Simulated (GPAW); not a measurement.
## TiS2: single point with PBE

The system is TiS2.

```
Ti S
1.0
     3.41200    0.00000    0.00000
    -1.70600    2.95488    0.00000
     0.00000    0.00000    5.69500
Ti S
1 2
Cartesian
  0.0000 0.0000 0.0000
  1.7060 0.9850 4.2713
  0.0000 1.9699 1.4238
```

```json
{
 "Program": "GPAW 26.7.0",
 "Task": "single point",
 "Functional": "PBE",
 "Potentials or basis": "GPAW PAW data sets (gpaw-data 1.2.1)",
 "Cutoff": "500 eV",
 "Basis": "pw",
 "k mesh": "7 × 7 × 4",
 "Occupations": "fermi-dirac, width 0.05 eV",
 "Spin": "no spin polarisation",
 "Maxiter": "120",
 "Convergence": "default"
}
```

```
Pressure               : 0.6 GPa
Largest force          : 0.092 eV/Å
Band gap on the k mesh : none (metal or under the smearing width)
```

Forces on the atoms (eV/Å):
```
Ti   0.000  0.000  0.000
S    0.000  0.000  0.092
S    0.000  0.000 -0.092
```

Stress tensor (GPa, compression positive):
```
0.25 0.00 0.00
0.00 0.25 0.00
0.00 0.00 1.22
```

Levels at points of the mesh, in eV from the Fermi level:
```csv
k point,band 8,band 9,band 10,band 11,band 12,band 13,band 14,band 15,band 16,band 17
"(0.00, 0.00, 0.00)",-2.77,-2.77,-0.04,0.06,0.06,0.49,0.49,0.90,3.43,3.43
"(0.00, 0.00, 0.50)",-2.73,-2.73,-2.45,-0.12,-0.12,0.47,0.47,1.49,3.73,3.73
```

Run time: 15 s on 1 thread of Arm Neoverse V2 (shared host), peak memory 0.18 GiB.

Caveat: the cutoff is short for stress and forces, so pressures can be off by a GPa or more.
